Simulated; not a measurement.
Li2O: the effect of functional

Crystal: Li2O.

```
O Li
1.0
     0.00000    2.34226    2.34226
     2.34226    0.00000    2.34226
     2.34226    2.34226    0.00000
O Li
1 2
Direct
  0.00000 0.00000 0.00000
  0.25000 0.25000 0.25000
  0.75000 0.75000 0.75000
```

The cell comes from a database or a generator and needn't be the stable form of this composition.

The cell isn't the ideal one: volume scaled by 1.02.

Alike in all runs:

| Item | Value |
| --- | --- |
| Program | unnamed code |
| Task | single point |
| Potentials or basis | all-electron LAPW, scalar-relativistic |
| Basis error allowed | 0.002 eV/atom |
| k mesh | 10 × 10 × 10 |
| Occupations | fermi-dirac, width 0.05 eV |
| Spin | no spin polarisation |

| functional | cutoff | gap on the mesh (eV) | pressure (GPa) |
| --- | --- | --- | --- |
| LDA | 249 eV (chosen from the basis error) | 4.73 | -9.1 |
| PBEsol | 250 eV (chosen from the basis error) | 4.75 | -5.0 |
| r2SCAN | 250 eV (chosen from the basis error) | ? | ? |

Task: What does the run with functional r2SCAN give?

Result: gap on the mesh 5.61 eV; pressure -5.5 GPa.

A k mesh can miss the band edges.

Wall-clock times with 3 atoms in the input: LDA single point, 1.3 s; PBEsol single point, 1.3 s; r2SCAN single point, 1.6 s. They ran on 2 threads of Intel Xeon 6975P-C (Granite Rapids). This isn't a like-for-like benchmark. The hosts were shared with other jobs. The program was a development build.
